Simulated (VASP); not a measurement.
Write the native input for VASP 6.6.1 that does the following.

```
Task                   : single point
Functional             : PBE
Potentials or basis    : VASP PAW PBE potentials, release 64 (Ba_sv, O)
Cutoff                 : 520 eV
k mesh                 : 12 × 12 × 12
Occupations            : gaussian, width 0.05 eV
Spin                   : no spin polarisation
Dipole correction      : no
Further INCAR settings : ALGO = Fast; EDIFF = 1e-06; NBANDS = 18
```

The structure of BaO2 lies in POSCAR:

```
BaO2
1.0
   -1.7887212837      1.7887212837      3.8273440952
    1.7887212837     -1.7887212837      3.8273440952
    1.7887212837      1.7887212837     -3.8273440952
Ba O
1 2
Direct
    0.0000000000      0.0000000000      0.0000000000
    0.3907000000      0.3907000000      0.0000000000
    0.6093000000      0.6093000000      0.0000000000
```

The input as run:

INCAR

```
SYSTEM = BaO2
PREC = Accurate
ENCUT = 520
EDIFF = 1E-6
ISMEAR = 0
SIGMA = 0.05
LREAL = .FALSE.
LASPH = .TRUE.
NELM = 100
ALGO = Fast
ISIF = 2
LWAVE = .FALSE.
LCHARG = .FALSE.
GGA = PE
NBANDS = 18
```

KPOINTS

```
Automatic mesh
0
G
  12 12 12
  0 0 0
```

Potentials or basis: VASP PAW PBE potentials, release 64 (Ba_sv, O).

Launch:

```console
$ cat potpaw_PBE.64/Ba_sv/POTCAR potpaw_PBE.64/O/POTCAR > POTCAR
$ mpirun -np 1 vasp_std > vasp.out
```

Results of the run:

| Item | Value |
| --- | --- |
| Pressure | 8.1 GPa |
| Largest force | 2.029 eV/Å |
| Band gap on the k mesh | 2.10 eV, indirect (least direct gap 2.24 eV) |

Caveat: spin-orbit coupling is left out, which moves the levels of the heavy elements; forces of over 1 eV/Å show positions far from the minimum, so gaps and moduli don't describe the material at rest.

Wall time 2.8 min on 1 thread of AMD EPYC 9R45 (Zen 5), with other jobs on the host, peak memory 0.28 GiB.
